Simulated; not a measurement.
# Structures of NaGa4: which is lowest?

Plane-wave DFT with scalar-relativistic PAW potentials, cutoff 420 eV, Γ-centred meshes chosen by cell and gap, Gaussian smearing with energies taken to zero width. Every cell was relaxed (cell and atoms) in a run of its own, within the symmetry of its start. Functional: PBE.

Relaxed structures (starts from databases or built by putting these elements on another compound's sites):
A. I4/mmm, 5 atoms in the computed cell, a = 4.273 Å, c = 11.336 Å; sites (symmetry × multiplicity) Na 4/mmm × 2, Ga -4m2 × 4 + 4mm × 4; start: database
B. Im-3m, 5 atoms in the computed cell, a = 6.283 Å; sites (symmetry × multiplicity) Na m-3m × 2, Ga .-3m × 8; start: built

Question: Rank them by energy. Could pressure change the order?

Answer:
```tsv
structure	group	E − E(lowest) (meV/atom)	V (Å³/atom)	gap on mesh (eV)
A	I4/mmm	0.0	20.70	0.00
B	Im-3m	573	24.80	0.00
```

A is lowest, 573 meV/atom under B. The lowest is also the densest of these, so pressure wouldn't bring one of the others in at first order. Other structures may lie lower than all of these, and vibrations aren't counted.

Run times: of two timed runs behind this (PBE cell relaxation; inputs of 5 atoms), the shorter needed 61 s of wall time and the longer 5.4 min, on one thread of Arm Neoverse N1. The hosts were shared, and the program was a development build.
